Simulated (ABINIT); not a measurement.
# PIr2 (Fm-3m) in ABINIT: settings compared

Aim: see how the results for PIr2 move with the level of theory and the settings. Levels: revPBE+D3, HCTH407. Tasks: equation of state.

Everything below comes from runs of ABINIT 10.8.3 (patched build). Logs are shortened: lines on timing, memory, paths and dates and some standing lists are left out, and cuts for length are marked. The log counts tension as positive stress, the text compression.

### 1 The crystal as given

It takes space group Fm-3m (No. 225, cubic). The conventional cell has a = 5.535 Å, b = 5.535 Å, c = 5.535 Å, α = 90.00°, β = 90.00°, γ = 90.00°. Ir (site symmetry -43m) is surrounded by 4 P at 2.40 Å. P (site symmetry m-3m) has 8 Ir at 2.40 Å as nearest neighbours.

### 2 Equation of state, revPBE+D3

Contents of run.abi:

```
ndtset 7
getwfk -1
scalecart1 3*0.9795861087
scalecart2 3*0.9864848297
scalecart3 3*0.9932883884
scalecart4 3*1.0000000000
scalecart5 3*1.0066227096
scalecart6 3*1.0131594038
scalecart7 3*1.0196128224

pp_dirpath "./"
pseudos "Ir.GGA_PBE-JTH.xml, P.GGA_PBE-JTH.xml"

acell 7.3960782007 7.3960782007 7.3960782007
rprim
     0.0000000000     0.7071067812     0.7071067812
     0.7071067812     0.0000000000     0.7071067812
     0.7071067812     0.7071067812     0.0000000000
ntypat 2
znucl 77 15
natom 3
typat 1 1 2
xred
     0.7500000000     0.7500000000     0.7500000000
     0.2500000000     0.2500000000     0.2500000000
     0.0000000000     0.0000000000     0.0000000000

ecut 20.0
pawecutdg 40.0

kptopt 1
ngkpt 8 8 8
nshiftk 1
shiftk 0.0 0.0 0.0

ixc 14
vdw_xc 6

nband 22
occopt 3
tsmear 0.00183747

nstep 100
tolvrs 1.0e-9

iomode 3
prtwf 1
prtden 0
prteig 0
prtebands 0
```

Potentials or basis: JTH PAW PBE v2.0.

On the command line:

```bash
abinit run.abi > log 2>&1
```

run.abo:

```text
.Version 10.8.3 of ABINIT
 DATASET    1 : space group Fm -3 m (#225); Bravais cF (face-center cubic)
================================================================================
 Values of the parameters that define the memory need for DATASET  1.
     intxc =       0    ionmov =       0      iscf =      17    lmnmax =      18
     lnmax =       6     mgfft =      30  mpssoang =       3    mqgrid =    3001
     natom =       3  nloc_mem =       2    nspden =       1   nspinor =       1
    nsppol =       1      nsym =      48    n1xccc =       1    ntypat =       2
    occopt =       3   xclevel =       2
       mpw =        1174          nfft =       27000          nkpt =          29
 PAW method is used; the additional fine FFT grid is defined by:
   mgfftf=        45    nfftf =     91125
================================================================================
================================================================================
[... 71 lines left out ...]
 DATASET    7 : space group Fm -3 m (#225); Bravais cF (face-center cubic)
================================================================================
 Values of the parameters that define the memory need for DATASET  7.
     intxc =       0    ionmov =       0      iscf =      17    lmnmax =      18
     lnmax =       6     mgfft =      32  mpssoang =       3    mqgrid =    3001
     natom =       3  nloc_mem =       2    nspden =       1   nspinor =       1
    nsppol =       1      nsym =      48    n1xccc =       1    ntypat =       2
    occopt =       3   xclevel =       2
       mpw =        1314          nfft =       32768          nkpt =          29
 PAW method is used; the additional fine FFT grid is defined by:
   mgfftf=        45    nfftf =     91125
================================================================================
================================================================================

--------------------------------------------------------------------------------
------------- Echo of variables that govern the present computation ------------
--------------------------------------------------------------------------------
 -outvars: echo values of preprocessed input variables --------
            acell      7.3960782007E+00  7.3960782007E+00  7.3960782007E+00 Bohr
              amu      1.92220000E+02  3.09737620E+01
             ecut      2.00000000E+01 Hartree
           getwfk          -1
              ixc          14
           jdtset        1    2    3    4    5    6    7
         kptrlatt        8    0    0      0    8    0      0    0    8
          kptrlen1     5.79607637E+01
          kptrlen2     5.83689516E+01
          kptrlen3     5.87715088E+01
          kptrlen4     5.91686256E+01
          kptrlen5     5.95604822E+01
          kptrlen6     5.99472494E+01
          kptrlen7     6.03290894E+01
            natom           3
            nband          22
           ndtset           7
            ngfft1         30      30      30
            ngfft2         30      30      30
            ngfft3         30      30      30
[... 138 lines left out ...]
- pspini: atom type   1  psp file is ./Ir.GGA_PBE-JTH.xml
 Pseudopotential format is: paw10
 basis_size (lnmax)=  6 (lmn_size= 18), orbitals=   0   0   1   1   2   2
 Spheres core radius: rc_sph= 2.51065676
 Shapefunction is SIN type: shapef(r)=[sin(pi*r/rshp)/(pi*r/rshp)]**2
 Radius for shape functions =  2.20407242
 Compensation charge density is not taken into account in XC energy/potential

- pspini: atom type   2  psp file is ./P.GGA_PBE-JTH.xml
 Pseudopotential format is: paw10
 basis_size (lnmax)=  4 (lmn_size=  8), orbitals=   0   0   1   1
 Spheres core radius: rc_sph= 1.60765221
 Shapefunction is SIN type: shapef(r)=[sin(pi*r/rshp)/(pi*r/rshp)]**2
 Radius for shape functions =  1.60765221
 Compensation charge density is not taken into account in XC energy/potential

   2.46955974E+03                                ecore*ucvol(ha*bohr**3)
--------------------------------------------------------------------------------

================================================================================

--- !BeginCycle
iteration_state: {dtset: 1, }
solver: {iscf: 17, nstep: 100, nline: 4, wfoptalg: 10, }
tolerances: {tolvrs: 1.00E-09, }
...
[... 1327 lines left out ...]
-Cartesian components of stress tensor (GPa)         [Pressure= -1.9186E+01 GPa]
- sigma(1 1)=  1.91856082E+01  sigma(3 2)=  0.00000000E+00
- sigma(2 2)=  1.91856082E+01  sigma(3 1)=  0.00000000E+00
- sigma(3 3)=  1.91856082E+01  sigma(2 1)=  0.00000000E+00

== END DATASET(S) ==============================================================
================================================================================

 -outvars: echo values of variables after computation  --------
            acell      7.3960782007E+00  7.3960782007E+00  7.3960782007E+00 Bohr
           etotal1    -1.6074054479E+02
           etotal2    -1.6074334428E+02
           etotal3    -1.6074462363E+02
           etotal4    -1.6074455426E+02
           etotal5    -1.6074328261E+02
           etotal6    -1.6074095667E+02
           etotal7    -1.6073769775E+02
            fcart1    -1.0949865476E-30 -5.4749327378E-31  2.1899730951E-30
                       5.4749327378E-31  2.7374663689E-31 -1.5056065029E-30
                       5.4749327378E-31  2.7374663689E-31 -6.8436659222E-31
            fcart2    -6.7958065529E-31  6.7958065529E-31 -4.0774839317E-31
                       5.4366452423E-31 -1.3591613106E-30  1.6309935727E-30
                       1.3591613106E-31  6.7958065529E-31 -1.2232451795E-30
            fcart3    -2.1597627109E-30 -8.0991101657E-31  2.6997033886E-30
                      -5.3994067771E-31  8.0991101657E-31 -5.3994067771E-31
                       2.6997033886E-30  5.8387436014E-47 -2.1597627109E-30
            fcart4    -2.4134256252E-30  1.3407920140E-30 -2.6815840280E-31
[... 52 lines left out ...]
           xangst3     4.1233884196E+00  4.1233884196E+00  4.1233884196E+00
                       1.3744628065E+00  1.3744628065E+00  1.3744628065E+00
                       0.0000000000E+00  0.0000000000E+00  0.0000000000E+00
           xangst4     4.1512499973E+00  4.1512499973E+00  4.1512499973E+00
                       1.3837499991E+00  1.3837499991E+00  1.3837499991E+00
                       0.0000000000E+00  0.0000000000E+00  0.0000000000E+00
           xangst5     4.1787425205E+00  4.1787425205E+00  4.1787425205E+00
                       1.3929141735E+00  1.3929141735E+00  1.3929141735E+00
                       0.0000000000E+00  0.0000000000E+00  0.0000000000E+00
           xangst6     4.2058779723E+00  4.2058779723E+00  4.2058779723E+00
                       1.4019593241E+00  1.4019593241E+00  1.4019593241E+00
                       0.0000000000E+00  0.0000000000E+00  0.0000000000E+00
           xangst7     4.2326677262E+00  4.2326677262E+00  4.2326677262E+00
                       1.4108892421E+00  1.4108892421E+00  1.4108892421E+00
                       0.0000000000E+00  0.0000000000E+00  0.0000000000E+00
             xred      7.5000000000E-01  7.5000000000E-01  7.5000000000E-01
                       2.5000000000E-01  2.5000000000E-01  2.5000000000E-01
                       0.0000000000E+00  0.0000000000E+00  0.0000000000E+00
 Calculation completed.
```

Run time: 2.1 min. Hardware: 1 thread of AMD EPYC 9R14 (Zen 4), shared host; peak memory 0.18 GiB.

Results:

```yaml
Equilibrium_volume: 13.97 Å³/atom
Bulk_modulus: 325 GPa
Pressure_derivative_of_the_bulk_modulus: 5.0
```

Energy against volume, from the lowest point:
| volume (Å³/atom) | energy (meV/atom) |
| --- | --- |
| 13.283 | 37.00 |
| 13.566 | 11.60 |
| 13.848 | 0.00 |
| 14.131 | 0.63 |
| 14.414 | 12.16 |
| 14.696 | 33.26 |
| 14.979 | 62.82 |

Caveat: pressures at fixed basis lie under the slope of the energies; the PAW data sets were made with another functional, which shifts forces and pressure a little.

### 3 Equation of state, HCTH407

run.abi, as its differences from that of step 2:

```diff
@@ -1 +1,2 @@
+# Datasets: one volume each
 ndtset 7
@@ -10,2 +11,3 @@
 
+# Pseudopotentials
 pp_dirpath "./"
@@ -13,3 +15,4 @@
 
-acell 7.3960782007 7.3960782007 7.3960782007
+# Structure
+acell 3.9138360339 3.9138360339 3.9138360339 Angstrom
 rprim
@@ -27,2 +30,3 @@
 
+# Plane-wave basis
 ecut 20.0
@@ -30,2 +34,3 @@
 
+# k points
 kptopt 1
@@ -35,9 +40,11 @@
 
-ixc 14
-vdw_xc 6
+# Exchange and correlation
+ixc 27
 
+# Bands and occupations
 nband 22
 occopt 3
-tsmear 0.00183747
+tsmear 0.05 eV
 
+# SCF cycle
 nstep 100
@@ -45,2 +52,3 @@
 
+# Output
 iomode 3
```

Potentials or basis: JTH PAW PBE v2.0.

On the command line:

```bash
abinit run.abi > log 2>&1
```

Wall time 2.8 min (1 thread of AMD EPYC 9R14 (Zen 4), shared host); peak memory 0.17 GiB.

It converged, with:

```
Equilibrium volume                      : 13.87 Å³/atom
Bulk modulus                            : 291 GPa
Pressure derivative of the bulk modulus : 5.1
```

Energy against volume, from the lowest point:
```csv
volume (Å³/atom),energy (meV/atom)
13.283,24.96
13.566,6.50
13.848,0.00
14.131,4.06
14.414,17.60
14.696,39.30
14.979,68.28
```

Caveat: pressures at fixed basis lie under the slope of the energies; the PAW data sets were made with another functional, which shifts forces and pressure a little.
